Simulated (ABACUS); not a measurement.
## YSi2 under changes of volume

One of the cells (17.715 Å³/atom); the others are scaled copies at fixed shape and fractional positions:

```
Y Si
1.0
     3.85000    0.00000    0.00000
    -1.92500    3.33420    0.00000
     0.00000    0.00000    4.14000
Y Si
1 2
Direct
  0.00000 0.00000 0.00000
  0.66667 0.33333 0.50000
  0.33333 0.66667 0.50000
```

* Program: ABACUS 3.10.1
* Functional: PBE
* Potentials or basis: PseudoDojo NC SR 0.4.1 PBE standard
* Cutoff: 993 eV
* Density cutoff: 3973 eV
* Basis: plane waves
* k mesh: 8 × 8 × 7
* Occupations: fermi-dirac, width 0.05 eV
* Spin: no spin polarisation

```tsv
volume (Å³/atom)	energy over the lowest point (meV/atom)	pressure (GPa)
16.652	146.48	20.3
17.006	105.61	16.7
17.360	?	?
17.715	45.76	10.6
18.069	25.22	8.0
18.423	10.08	5.7
18.777	0.00	3.6
```

Question: What does the run at 17.360 Å³/atom give?

Answer: Energy over the lowest point 72.30 meV/atom; pressure 13.5 GPa.

Worked out: A Birch-Murnaghan fit of order 3 (a polynomial in V^(-2/3)) to the other rows has no minimum within the range. It gives 72.35 meV/atom at 17.360 Å³/atom, against the run's 72.30, and -dE/dV = 13.5 GPa, against 13.5.

Energies are extrapolated to zero smearing.

Caveats: there are fewer bands than atomic start orbitals, so a level may be missed at k points of high symmetry.

Run times: 7 timed runs behind this (PBE equation of state; inputs of 3 atoms) took 5.7 to 8.2 s of wall time each (median 6.6 s), on 4 MPI ranks of Intel Xeon 6975P-C (Granite Rapids). Launch command: `OMP_NUM_THREADS=1 mpirun -np 4 abacus > log`. The hosts were shared, so the times are rough.
